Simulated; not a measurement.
# Ge (Fd-3m): a series of runs, part 2 of 2

## 4. Elastic constants, PBEsol

Input file input.yaml:

```yaml
crystal:
  lattice:
    - [0.0, 2.82891, 2.82891]
    - [2.82891, 0.0, 2.82891]
    - [2.82891, 2.82891, 0.0]
  atoms:
    - { symbol: Ge, position: [0.75, 0.75, 0.75] }
    - { symbol: Ge, position: [0.5, 0.5, 0.5] }
hamiltonian:
  xc: pbesol
  pseudopotentials: { kind: paw }
kpoints:
  mp_grid: { grid: [8, 8, 8] }
scf:
  occupations: { method: fermi_dirac, width: 0.05 }
output:
  forces: true
  stress: true
elastic:
  mode: relaxed_ion
  stencil: two_point
```

Potentials or basis: built-in PAW.

Launch:

```console
> dft run input.yaml --threads 2 --pin off --max-ram 5632MiB --backend cpu --events-out ev --progress --plain --runs-dir out
```

Output:

```text
Warning: RAYON_NUM_THREADS=2 ignored (pool sized by the plan → 2); use --threads N
Engine: dft, aarch64-unknown-linux-gnu
Pseudopotentials: kind: paw
Pseudopotential: Ge, paw, valence charge 14, recommended cutoff 420 eV (normal), Ge.paw
Functional definition: PBEsol
  exchange = pbesol_x
  correlation = pbesol_c
Crystal: 2 atoms, lattice volume = 45.278 Å³
Basis set: ecut = 420 eV, 893 PW (Γ), exchange–correlation on 54×54×54 points (8 copies of the dense FFT grid, shifted against one another)
Bands: 18, of which v1, the nominal top of the filled ones, is band 14 counted from 1 (13 counted from 0)
Symmetry: 48 space group operations
Space group: Fd-3m (ITA 227), of the structure as read, at distance tolerance 3.6e-5 Å
k-points: 29 of 512
Non-local potential: Ge, projectors of the file, l = 0: 2, l = 1: 2, l = 2: 3, l = 3: 1
PAW form: soft (Blöchl's): semilocal exchange-correlation on the pseudo side does not see the compensation charge
PAW frozen core: Ge, regenerated for the run's functional, and the local potential with it (the file was generated under x = pbe(κ = 0.804, μ = 0.2195149727645171), c = pbe(β = 0.06672455060314922))
PAW one-centre angular grid: Ge, 590 points (default); XC on 64 Gauss nodes
Initial density: superposition of atomic densities (neutral atoms: chi_scale 0, normalization atom), corrected by the library's trained network
Initial wavefunctions: pseudopotential atomic-orbital guess
Functional: x = pbesol(κ = 0.804, μ = 0.12345679012345678), c = pbesol(β = 0.046)
SCF iter   1: F=—  HF=-8506.983340 eV  |F-HF|=—  |Δ(HF+E_count)|=         —  Δρ=2.37e-3  dr2=3.06e-3  ethr=1.77e-3  ⟨swp⟩=5.9  Hψ=2481  notcnv=0
preconditioner: auto → Kerker (q_TF=auto, 2.518 Å⁻¹)  [metal: Δε(μ)=0.113 eV  Ē_g=23.358 eV  σ=0.050 eV  W_gap=0.46  n_scr=14 (ndim 8)  ℏωp=29.2 eV  f_vac=0.074  D(μ)=0.12/eV (n_scr^D=0)]
SCF iter   2: F=—  HF=-8506.982042 eV  |F-HF|=—  |Δ(HF+E_count)|=   1.30e-3  Δρ=1.68e-3  dr2=1.67e-3  ethr=1.09e-5  ⟨swp⟩=1.4  Hψ=770  notcnv=0
SCF iter   3: F=—  HF=-8506.982153 eV  |F-HF|=—  |Δ(HF+E_count)|=   1.11e-4  Δρ=8.89e-4  dr2=1.86e-4  ethr=5.96e-6  ⟨swp⟩=2.0  Hψ=929  notcnv=0
SCF iter   4: F=—  HF=-8506.982123 eV  |F-HF|=—  |Δ(HF+E_count)|=   3.02e-5  Δρ=4.56e-4  dr2=1.26e-4  ethr=6.65e-7  ⟨swp⟩=2.0  Hψ=930  notcnv=0
SCF iter   5: F=—  HF=-8506.982047 eV  |F-HF|=—  |Δ(HF+E_count)|=   7.57e-5  Δρ=2.23e-4  dr2=1.32e-5  ethr=4.52e-7  ⟨swp⟩=2.0  Hψ=929  notcnv=0
SCF iter   6: F=—  HF=-8506.982059 eV  |F-HF|=—  |Δ(HF+E_count)|=   1.17e-5  Δρ=3.50e-5  dr2=2.99e-7  ethr=4.70e-8  ⟨swp⟩=2.0  Hψ=928  notcnv=0
SCF iter   7: F=—  HF=-8506.982059 eV  |F-HF|=—  |Δ(HF+E_count)|=   2.00e-7  Δρ=1.95e-5  dr2=6.75e-8  ethr=1.07e-9  ⟨swp⟩=2.0  Hψ=642  notcnv=0
SCF iter   8: F=—  HF=-8506.982059 eV  |F-HF|=—  |Δ(HF+E_count)|=   5.40e-8  Δρ=5.68e-6  dr2=5.92e-9  ethr=2.41e-10  ⟨swp⟩=2.0  Hψ=897  notcnv=0
SCF iter   9: F=—  HF=-8506.982059 eV  |F-HF|=—  |Δ(HF+E_count)|=   6.02e-9  Δρ=6.23e-7  dr2=7.17e-11  ethr=2.12e-11  ⟨swp⟩=2.0  Hψ=929  notcnv=0
SCF iter  10: F=-8506.982059 eV  HF=-8506.982059 eV  |F-HF|=0.00e0  |Δ(HF+E_count)|=  7.28e-11  Δρ=1.52e-8  dr2=5.48e-14  ethr=1.00e-12  ⟨swp⟩=3.0  Hψ=2385  notcnv=0
SCF 1 converged in 10 iterations: F = -8506.982059 eV  dr2 = 5.48e-14
Crystal: 2 atoms, lattice volume = 45.187 Å³
Symmetry: 16 space group operations
k-points: 59 of 512
Initial density: handed on by an earlier stage of this run
Initial wavefunctions: those handed on with the density
iter 1 solved again at ethr=2.55e-8 eV; its pass at ethr=3.10e-3 eV (dr2=7.14e-6 eV) is discarded
SCF iter   1: F=—  HF=-8506.981625 eV  |F-HF|=—  |Δ(HF+E_count)|=         —  Δρ=1.24e-4  dr2=6.00e-6  ethr=2.55e-8  ⟨swp⟩=3.2  Hψ=6446  notcnv=0
preconditioner: auto → Kerker (q_TF=auto, 2.519 Å⁻¹)  [metal: Δε(μ)=0.112 eV  Ē_g=23.416 eV  σ=0.050 eV  W_gap=0.44  n_scr=14 (ndim 8)  ℏωp=29.2 eV  f_vac=0.058  D(μ)=0.11/eV (n_scr^D=0)]
SCF iter   2: F=—  HF=-8506.981628 eV  |F-HF|=—  |Δ(HF+E_count)|=   3.60e-6  Δρ=8.11e-5  dr2=3.05e-6  ethr=2.14e-8  ⟨swp⟩=1.0  Hψ=1062  notcnv=0
SCF iter   3: F=—  HF=-8506.981626 eV  |F-HF|=—  |Δ(HF+E_count)|=   1.95e-6  Δρ=1.47e-5  dr2=1.70e-7  ethr=1.09e-8  ⟨swp⟩=1.1  Hψ=1067  notcnv=0
[... 85 lines left out ...]
iter 1 solved again at ethr=1.00e-12 eV; its pass at ethr=3.10e-3 eV (dr2=1.02e-12 eV) is discarded
SCF iter   1: F=—  HF=-8506.982020 eV  |F-HF|=—  |Δ(HF+E_count)|=         —  Δρ=9.96e-8  dr2=1.01e-12  ethr=1.00e-12  ⟨swp⟩=1.5  Hψ=8063  notcnv=0
SCF iter   2: F=—  HF=-8506.982023 eV  |F-HF|=—  |Δ(HF+E_count)|=   3.12e-6  Δρ=4.48e-8  dr2=1.99e-13  ethr=3.60e-15 (applied; sched 1.00e-12)  ⟨swp⟩=3.0  Hψ=4380  notcnv=0
SCF iter   3: F=-8506.982023 eV  HF=-8506.982023 eV  |F-HF|=1.82e-12  |Δ(HF+E_count)|=  5.46e-12  Δρ=3.07e-8  dr2=8.73e-14  ethr=1.00e-12  ⟨swp⟩=3.0  Hψ=4754  notcnv=0
SCF 10 converged in 3 iterations: F = -8506.982023 eV  dr2 = 8.73e-14
SCF converged after 10 iterations
Free energy (F): -8506.982059 eV
Harris-Foulkes:  -8506.982059 eV  (|F-HF|=0.00e0)
Internal energy: -8506.981127 eV  (E = F + TS)
E sigma→0 (E₀):  -8506.981593 eV
Entropy (-TS):   -0.000932 eV (-0.466 meV/atom)
Fermi energy:    8.461311 eV
--- Per-component energies (eV) ---
  E_band       = -302.383807
  E_kinetic    = 223.285117
  E_local      = -4944.366442  (includes V_loc(G=0)·N_el)
  E_nonlocal   = 840.448787
  E_hartree    = 2167.332427
  E_xc         = -150.021271
  E_vxc        = -129.578456  (∫ρ·V_xc dr)
  E_paw        = -3958.361613  (= ΣΔE_a)
  E_vpaw       = -626.838380  (= ΣTr[D̂ρ^β])
  E_aug_tail   = 0.000703  (compensation charges beyond the density's cutoff)
  E_ewald      = -2687.134708
  E_core_change = 1.835872  (= ΣΔE_core)
  E_smearing   = -0.000932  (= −TS)
  E_closure    = 0.000000  (closes the sum)
  Σ components = -8506.982059   (vs F -8506.982059, Δ=0.00e0)
--- Forces (eV/Å), atoms counted from 1 ---
  atom   1  Ge    -0.00000000     0.00000000    -0.00000000
  atom   2  Ge    -0.00000000    -0.00000000    -0.00000000
  max |Σ_I F_I| component: 5.55e-17 eV/Å
--- Stress (GPa, compression-positive) ---
        0.648486      -0.000000       0.000000
       -0.000000       0.648486       0.000000
        0.000000       0.000000       0.648486
  P = ⅓ Tr σ = 0.6485 GPa (6.485 kbar)
--- Band table (eV; the first three rows and the last of 29) ---
  k-point 0: bands = ["-16.3674", "-16.3674", "-16.3674", "-16.3312", "-16.3312", "-16.1195", "-16.1195", "-16.1195", "-16.1064", "-16.1064", "-4.3521", "8.4257", "8.4433", "8.4433", "8.4433", "10.9686", "10.9686", "10.9686"]
  k-point 1: bands = ["-16.3755", "-16.3755", "-16.3648", "-16.3198", "-16.3198", "-16.1316", "-16.1316", "-16.1225", "-16.0961", "-16.0961", "-4.1614", "6.0692", "8.1061", "8.1061", "9.4387", "11.4185", "11.4185", "11.8876"]
  k-point 2: bands = ["-16.3856", "-16.3856", "-16.3586", "-16.3025", "-16.3025", "-16.1455", "-16.1455", "-16.1298", "-16.0857", "-16.0857", "-3.6079", "3.7053", "7.5574", "7.5574", "9.0556", "12.0460", "12.0460", "14.0103"]
  k-point 28: bands = ["-16.4151", "-16.4151", "-16.2729", "-16.2729", "-16.2239", "-16.2239", "-16.1916", "-16.1916", "-16.0527", "-16.0527", "-0.3579", "-0.3579", "4.5058", "4.5058", "12.7236", "12.7236", "13.0753", "13.0753"]
--- Elastic constants: 2 strain directions × 2 members + reference (group order 48) ---
  dense FFT box of the reference and of every strained cell: 27×27×27
  strains applied: 11, 23; error gains: componentwise 1.00 (the most a stress slope's error grows in a printed constant), spectral 1.73 (1 for all six strains in a standard setting)
  C = ∂σ_k/∂η_j (tension-positive GPa; Voigt order 11 22 33 23 13 12):
       113.498     44.351     44.351     -0.000      0.000      0.000
        44.351    113.498     44.351      0.000      0.000     -0.000
        44.351     44.351    113.498     -0.000     -0.000      0.000
        -0.000      0.000      0.000     54.433     -0.000     -0.000
        -0.000      0.000     -0.000      0.000     54.433      0.000
        -0.000      0.000      0.000      0.000     -0.000     54.433
  reference stress σ⁰ (GPa):     -0.648     -0.648     -0.648     -0.000     -0.000      0.000
  C* (energy form; C + prestress term) asymmetry max|C*_kj − C*_jk| = 7.105e-15 GPa — a small one proves nothing (zero by symmetry where the batch's group is 432, −43m or m−3m); a large one is finite-difference/SCF noise where every solve meets its electron count
  moduli (Voigt/Reuss/Hill, GPa): K = 67.40/67.40/67.40   G = 46.49/44.26/45.38   E = 111.18   ν = 0.225
  mechanically stable: yes (min eigenvalue of sym C = 54.43 GPa)
  strain η (Voigt 11):  stress-route row diagonal C_11 = 113.50 GPa, energy-path curvature d²(F+E_count+ΔE)/dδ²/Ω₀ = 113.53 GPa
         δ    σ_11 (GPa)             F (eV)   n_scf  n_hpsi   n_pw
    -2.000e-3      -0.8762       -8506.9816264       8   20456    903   relax 0 steps, max|allowed force component| 6.94e-18 eV/Å
     2.000e-3      -0.4223       -8506.9823573       5   16861    905   relax 0 steps, max|allowed force component| 6.94e-17 eV/Å
  strain η (Voigt 23):  stress-route row diagonal C_44 = 54.43 GPa, energy-path curvature d²(F+E_count+ΔE)/dδ²/Ω₀ = 54.76 GPa
         δ    σ_23 (GPa)             F (eV)   n_scf  n_hpsi   n_pw
    -2.000e-3      -0.1089       -8506.9820233       3   18454    905   relax 3 steps, max|allowed force component| 5.50e-7 eV/Å
     2.000e-3       0.1089       -8506.9820233       3   18527    905   relax 2 steps, max|allowed force component| 4.90e-6 eV/Å
```

Run time: 19 s. Hardware: 2 threads of Arm Neoverse V1, shared host; peak memory 0.38 GiB.

What came out:

* Free energy: -8506.9821 eV
* Pressure: 0.6 GPa
* Band gap on the k mesh: none (metal or under the smearing width)
* Elastic constants C11, C12, C44: 114, 44, 54 GPa
* Voigt bulk modulus: 67 GPa

Levels at points of the mesh, in eV from the Fermi level:
| k point | band 11 | band 12 | band 13 | band 14 | band 15 | band 16 | band 17 | band 18 |
| --- | --- | --- | --- | --- | --- | --- | --- | --- |
| (0.00, 0.00, 0.00) | -12.81 | -0.04 | -0.02 | -0.02 | -0.02 | 2.51 | 2.51 | 2.51 |
| (0.00, 0.00, -0.50) | -10.72 | -7.64 | -1.43 | -1.43 | 0.10 | 3.68 | 3.68 | 6.94 |
| (0.00, -0.50, -0.50) | -8.92 | -8.92 | -3.11 | -3.11 | 0.64 | 0.64 | 9.46 | 9.46 |

Elastic tensor in Voigt notation (GPa, in the Cartesian axes of the cell as first typed):
```
114  44  44   0   0   0
 44 114  44   0   0   0
 44  44 114   0   0   0
  0   0   0  54   0   0
  0   0   0   0  54   0
  0   0   0   0   0  54
```

Caveat: elastic constants of metals need much finer meshes, so these are rough; the PAW data sets come from PBE, with cores solved anew for the run's functional, which leaves a small shift of forces and pressure; this crystal is a semiconductor, whose small gap the functional closes, so the metal is an error of the method.

## 5. Density of states, PBEsol

input.yaml: that of step 4 with these lines changed.

```diff
@@ -15,2 +15,3 @@
   occupations: { method: fermi_dirac, width: 0.05 }
+  n_extra_bands: 6
 output:
@@ -18,4 +19,7 @@
   stress: true
-elastic:
-  mode: relaxed_ion
-  stencil: two_point
+  eigenvalues: true
+  dos: { projected: false, de: 0.05, nscf_kmesh: { grid: [12, 12, 12] } }
+  write_density: true
+  write_potential: true
+  elf: true
+  volumetric_format: npy
```

Potentials or basis: built-in PAW.

Launch:

```console
> dft run input.yaml --threads 2 --pin off --max-ram 5632MiB --backend cpu --events-out ev --progress --plain --runs-dir out
```

Output:

```text
Warning: RAYON_NUM_THREADS=2 ignored (pool sized by the plan → 2); use --threads N
scf.n_extra_bands = 6 over 14 filled bands (N_el = 28.0): the run solves 20 bands
[... 6 set-up lines as earlier in the session ...]
Crystal: 2 atoms, lattice volume = 45.278 Å³
Basis set: ecut = 420 eV, 893 PW (Γ), exchange–correlation on 54×54×54 points (8 copies of the dense FFT grid, shifted against one another)
Bands: 20, of which v1, the nominal top of the filled ones, is band 14 counted from 1 (13 counted from 0)
[... 2 set-up lines as earlier in the session ...]
k-points: 29 of 512
[... 7 set-up lines as earlier in the session ...]
SCF iter   1: F=—  HF=-8506.983253 eV  |F-HF|=—  |Δ(HF+E_count)|=         —  Δρ=2.36e-3  dr2=3.06e-3  ethr=1.77e-3  ⟨swp⟩=6.0  Hψ=2778  notcnv=0  defer=2
preconditioner: auto → Kerker (q_TF=auto, 2.518 Å⁻¹)  [metal: Δε(μ)=0.113 eV  Ē_g=25.092 eV  σ=0.050 eV  W_gap=0.46  n_scr=14 (ndim 8)  ℏωp=29.2 eV  f_vac=0.074  D(μ)=0.12/eV (n_scr^D=0)]
SCF iter   2: F=—  HF=-8506.982050 eV  |F-HF|=—  |Δ(HF+E_count)|=   1.20e-3  Δρ=1.70e-3  dr2=1.68e-3  ethr=1.09e-5  ⟨swp⟩=1.2  Hψ=821  notcnv=0  defer=7
SCF iter   3: F=—  HF=-8506.982213 eV  |F-HF|=—  |Δ(HF+E_count)|=   1.63e-4  Δρ=9.87e-4  dr2=2.26e-4  ethr=5.99e-6  ⟨swp⟩=2.0  Hψ=948  notcnv=0  defer=7
SCF iter   4: F=—  HF=-8506.982032 eV  |F-HF|=—  |Δ(HF+E_count)|=   1.81e-4  Δρ=3.01e-4  dr2=9.37e-5  ethr=8.06e-7  ⟨swp⟩=2.0  Hψ=948  notcnv=0  defer=7
SCF iter   5: F=—  HF=-8506.982048 eV  |F-HF|=—  |Δ(HF+E_count)|=   1.62e-5  Δρ=1.93e-4  dr2=2.05e-5  ethr=3.35e-7  ⟨swp⟩=2.0  Hψ=948  notcnv=0  defer=7
SCF iter   6: F=—  HF=-8506.982058 eV  |F-HF|=—  |Δ(HF+E_count)|=   1.03e-5  Δρ=6.31e-5  dr2=1.30e-6  ethr=7.33e-8  ⟨swp⟩=2.0  Hψ=659  notcnv=0  defer=7
SCF iter   7: F=-8506.982059 eV  HF=-8506.982059 eV  |F-HF|=1.34e-8  |Δ(HF+E_count)|=   4.00e-7  Δρ=9.94e-6  dr2=2.53e-8  ethr=3.57e-10  ⟨swp⟩=9.1  Hψ=3743  notcnv=0
SCF 1 converged in 7 iterations: F = -8506.982059 eV  dr2 = 2.53e-8
NSCF: frozen V_eff on 72 k-points
SCF converged after 7 iterations
Free energy (F): -8506.982059 eV
Harris-Foulkes:  -8506.982059 eV  (|F-HF|=1.34e-8)
Internal energy: -8506.981127 eV  (E = F + TS)
E sigma→0 (E₀):  -8506.981593 eV
Entropy (-TS):   -0.000932 eV (-0.466 meV/atom)
Fermi energy:    8.461354 eV
--- Per-component energies (eV) ---
  E_band       = -302.388227
  E_kinetic    = 223.284351
  E_local      = -4944.371265  (includes V_loc(G=0)·N_el)
  E_nonlocal   = 840.447867
  E_hartree    = 2167.336613
  E_xc         = -150.021065
  E_vxc        = -129.578178  (∫ρ·V_xc dr)
  E_paw        = -3958.359496  (= ΣΔE_a)
  E_vpaw       = -626.837063  (= ΣTr[D̂ρ^β])
  E_aug_tail   = 0.000703  (compensation charges beyond the density's cutoff)
  E_ewald      = -2687.134708
  E_core_change = 1.835872  (= ΣΔE_core)
  E_smearing   = -0.000932  (= −TS)
  E_closure    = 0.000000  (closes the sum)
  Σ components = -8506.982059   (vs F -8506.982059, Δ=0.00e0)
--- Forces (eV/Å), atoms counted from 1 ---
  atom   1  Ge     0.00000000     0.00000000    -0.00000000
  atom   2  Ge     0.00000000     0.00000000     0.00000000
  max |Σ_I F_I| component: 1.11e-16 eV/Å
--- Stress (GPa, compression-positive) ---
        0.648342      -0.000000      -0.000000
       -0.000000       0.648342      -0.000000
       -0.000000       0.000000       0.648342
  P = ⅓ Tr σ = 0.6483 GPa (6.483 kbar)
--- Band table (eV; the first three rows and the last of 29) ---
  k-point 0: bands = ["-16.3676", "-16.3676", "-16.3676", "-16.3314", "-16.3314", "-16.1197", "-16.1197", "-16.1197", "-16.1066", "-16.1066", "-4.3521", "8.4258", "8.4433", "8.4433", "8.4433", "10.9686", "10.9686", "10.9686", "14.6653", "17.8720"]
  k-point 1: bands = ["-16.3757", "-16.3757", "-16.3651", "-16.3200", "-16.3200", "-16.1319", "-16.1319", "-16.1227", "-16.0963", "-16.0963", "-4.1614", "6.0692", "8.1061", "8.1061", "9.4387", "11.4185", "11.4185", "11.8877", "15.6208", "16.9471"]
  k-point 2: bands = ["-16.3858", "-16.3858", "-16.3589", "-16.3028", "-16.3028", "-16.1457", "-16.1457", "-16.1300", "-16.0860", "-16.0860", "-3.6078", "3.7053", "7.5574", "7.5574", "9.0556", "12.0460", "12.0460", "14.0104", "16.2929", "16.6954"]
  k-point 28: bands = ["-16.4154", "-16.4154", "-16.2732", "-16.2732", "-16.2241", "-16.2241", "-16.1919", "-16.1919", "-16.0529", "-16.0529", "-0.3579", "-0.3579", "4.5059", "4.5059", "12.7236", "12.7236", "13.0754", "13.0754", "19.4069", "19.4069"]
```

rho_z.tsv:

```text
# z_ang	rho[e/angstrom^3]
# format = dft-planar-average/11
# lattice	0.000000000	2.828910000	2.828910000
# lattice	2.828910000	0.000000000	2.828910000
# lattice	2.828910000	2.828910000	0.000000000
# sites	2
# site	32	4.243365000	4.243365000	4.243365000
# site	32	2.828910000	2.828910000	2.828910000
0.000000	1.390215e-1
0.148173	1.196718e-1
0.296347	1.089367e-1
0.444520	1.038681e-1
0.592694	1.046231e-1
0.740867	1.110336e-1
[... 19 lines left out ...]
3.704336	2.342931e-1
3.852509	1.726229e-1
```

Run time: 1.8 s. Hardware: 2 threads of Arm Neoverse V1, shared host; peak memory 0.3 GiB.

What came out:

```
Free energy                          : -8506.9821 eV
Pressure                             : 0.6 GPa
Band gap on the k mesh               : none (metal or under the smearing width)
Density of states at the Fermi level : 0.00 states/eV per cell
```

States per cell in windows of 0.5 eV (zero at the Fermi level; states under -8 eV left out):
| from (eV) | total |
| --- | --- |
| -8.0 | 0.48 |
| -7.5 | 0.35 |
| -7.0 | 0.23 |
| -6.5 | 0.17 |
| -6.0 | 0.13 |
| -5.5 | 0.10 |
| -5.0 | 0.07 |
| -4.5 | 0.53 |
| -4.0 | 0.53 |
| -3.5 | 0.67 |
| -3.0 | 0.71 |
| -2.5 | 0.64 |
| -2.0 | 0.58 |
| -1.5 | 0.33 |
| -1.0 | 0.15 |
| -0.5 | 0.04 |
| 0.0 | 0.02 |
| 0.5 | 0.21 |
| 1.0 | 0.57 |
| 1.5 | 0.85 |
| 2.0 | 0.46 |
| 2.5 | 0.52 |
| 3.0 | 0.60 |
| 3.5 | 0.74 |
| 4.0 | 0.54 |
| 4.5 | 0.75 |
| 5.0 | 0.60 |
| 5.5 | 0.46 |
| 6.0 | 0.61 |
| 6.5 | 0.51 |
| 7.0 | 0.50 |
| 7.5 | 0.48 |

Caveat: the PAW data sets come from PBE, with cores solved anew for the run's functional, which leaves a small shift of forces and pressure; this crystal is a semiconductor, whose small gap the functional closes, so the metal is an error of the method.

## 6. Overview

```tsv
task	spin	points for each segment of the path	q mesh	atoms under strain	gap on the mesh (eV)	pressure (GPa)
band structure	SOC, no magnetisation	14	-	-	none	0.7
phonons	off	8	2 × 2 × 2	-	none	-
elastic constants	off	-	-	relaxed	none	0.6
density of states	off	-	-	-	none	0.6
```

Alike in all rows: level PBEsol; potentials or basis built-in PAW; cell as given; k mesh 8 × 8 × 8; cutoff (eV) 420; smearing fermi-dirac 0.05 eV.

Every run on the cell as given and a fine mesh finds a metal.

Caveats: the PAW data sets come from PBE, with cores solved anew for the run's functional, which leaves a small shift of forces and pressure; this crystal is a semiconductor, whose small gap the functional closes, so the metal is an error of the method (some runs); elastic constants of metals need much finer meshes, so these are rough (some runs).

Absolute energies hang on the potentials; compare differences alone.

## 7. How close it comes

Step 2. Measured gap of Ge: 0.744 eV (indirect; 0 K; “Temperature-dependent photoluminescence in Ge: experiment and theory”, 2020, arxiv:2003.00143). This calculation gives 0.00 eV (-0.74 eV). 3 values of this kind are on record (0.666 to 0.807 eV); this one was drawn at random among those near their median. The value is that of PBEsol on a finite k mesh, which can miss the band edges, without temperature or zero-point motion. Semilocal functionals fall short of measured gaps as a rule.

Step 3. Against the measured gap of Ge, 0.807 eV (direct; 300 K; “Electronic and optical properties of SixGe1-x-ySny alloys lattice-matched to Ge”, 2021, arxiv:2109.02782), the calculated 0.00 eV is off by -0.81 eV. 3 values of this kind are on record (0.666 to 0.807 eV); this one was drawn at random among those near their median. Spin-orbit coupling on Ge is left out. The value is that of PBEsol on a finite k mesh, which can miss the band edges, without temperature or zero-point motion. Semilocal functionals fall short of measured gaps as a rule.

Step 4. Measured gap of Ge: 0.666 eV (indirect; 293 K; “Electronic and optical properties of SixGe1-x-ySny alloys lattice-matched to Ge”, 2021, arxiv:2109.02782). This calculation gives 0.00 eV (-0.67 eV). 3 values of this kind are on record (0.666 to 0.807 eV); this one was drawn at random among those near their median. Spin-orbit coupling on Ge is left out. The value is that of PBEsol on a finite k mesh, which can miss the band edges, without temperature or zero-point motion. Semilocal functionals fall short of measured gaps as a rule.

Step 5. A measured gap of Ge is 0.744 eV (indirect; 0 K; “Temperature-dependent photoluminescence in Ge: experiment and theory”, 2020, arxiv:2003.00143); the calculated 0.00 eV misses it by -0.74 eV. 3 values of this kind are on record (0.666 to 0.807 eV); this one was drawn at random among those near their median. Spin-orbit coupling on Ge is left out. The value is that of PBEsol on a finite k mesh, which can miss the band edges, without temperature or zero-point motion. Semilocal functionals fall short of measured gaps as a rule.
